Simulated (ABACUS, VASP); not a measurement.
This is a calculation of HfB for VASP 6.6.1. Atoms were shifted at random by some hundredths of an Å from the given cell, which wasn't relaxed again for these runs. 

The input INCAR:

```
ALGO = Normal ; EDIFF = 1E-7
ENCUT = 520 ; GGA = PE
ISIF = 2 ; ISMEAR = -1
LASPH = True ; LCHARG = False
LREAL = False ; LWAVE = False
NBANDS = 14 ; NELM = 100
PREC = Accurate ; SIGMA = 0.05
```

KPOINTS

```
k-points
0
Gamma
  10 10 10
```

File POSCAR:

```
HfB
1.0
    0.0000000000      2.3100000000      2.3100000000
    2.3100000000      0.0000000000      2.3100000000
    2.3100000000      2.3100000000      0.0000000000
Hf B
1 1
Direct
    0.4967940000      0.5114140000      0.5084570000
   -0.0096450000     -0.0053920000     -0.0071830000
```

Potentials or basis: VASP PAW PBE potentials, release 64 (Hf_pv, B).

The run is started by

```bash
$ cat potpaw_PBE.64/Hf_pv/POTCAR potpaw_PBE.64/B/POTCAR > POTCAR
$ mpirun -np 1 vasp_std > vasp.out
```

Translate it to ABACUS 3.10.1. Potentials or basis there: PseudoDojo NC SR 0.4.1 PBE standard, plane waves, cutoff 1034 eV.

As run (cutoffs and basis follow the program's own potentials, and thresholds, step limits or extra output files can differ):

INPUT

```
INPUT_PARAMETERS
suffix              HfB
calculation         scf
basis_type          pw
pseudo_dir          ./
symmetry            1
dft_functional      pbe
ecutwfc             76
pseudo_rcut         10
nspin               1
nbands              12
ks_solver           dav
smearing_method     fd
smearing_sigma      0.00367493
scf_thr             1e-08
scf_nmax            100
mixing_type         broyden
mixing_beta         0.7
cal_force           1
cal_stress          1
kpar                4
```

The input STRU:

```
ATOMIC_SPECIES
Hf 178.4900 Hf.upf
B 10.8100 B.upf

LATTICE_CONSTANT
1.8897261246

LATTICE_VECTORS
0.0000000000 2.3100000000 2.3100000000
2.3100000000 0.0000000000 2.3100000000
2.3100000000 2.3100000000 0.0000000000

ATOMIC_POSITIONS
Direct

Hf
0.0
1
0.4967940000 0.5114140000 0.5084570000 1 1 1

B
0.0
1
-0.0096450000 -0.0053920000 -0.0071830000 1 1 1
```

The input KPT:

```
K_POINTS
0
Gamma
10 10 10 0 0 0
```

Potentials or basis: PseudoDojo NC SR 0.4.1 PBE standard, plane waves.

Run with:

```sh
$ OMP_NUM_THREADS=1 mpirun -np 4 abacus > log
```

Both were run:

|  | VASP | ABACUS |
| --- | --- | --- |
| Pressure | 31.3 GPa | 31.4 GPa |
| Largest force | 1.168 eV/Å | 1.161 eV/Å |

The potentials hold 13 and 15 valence electrons a cell.

The cell lies far from this level's equilibrium.

Pressure is positive in compression.

Wall times: PBE single point in ABACUS, 35 s on 4 MPI ranks of Intel Xeon Platinum 8488C (Sapphire Rapids). The hosts were shared with other jobs.
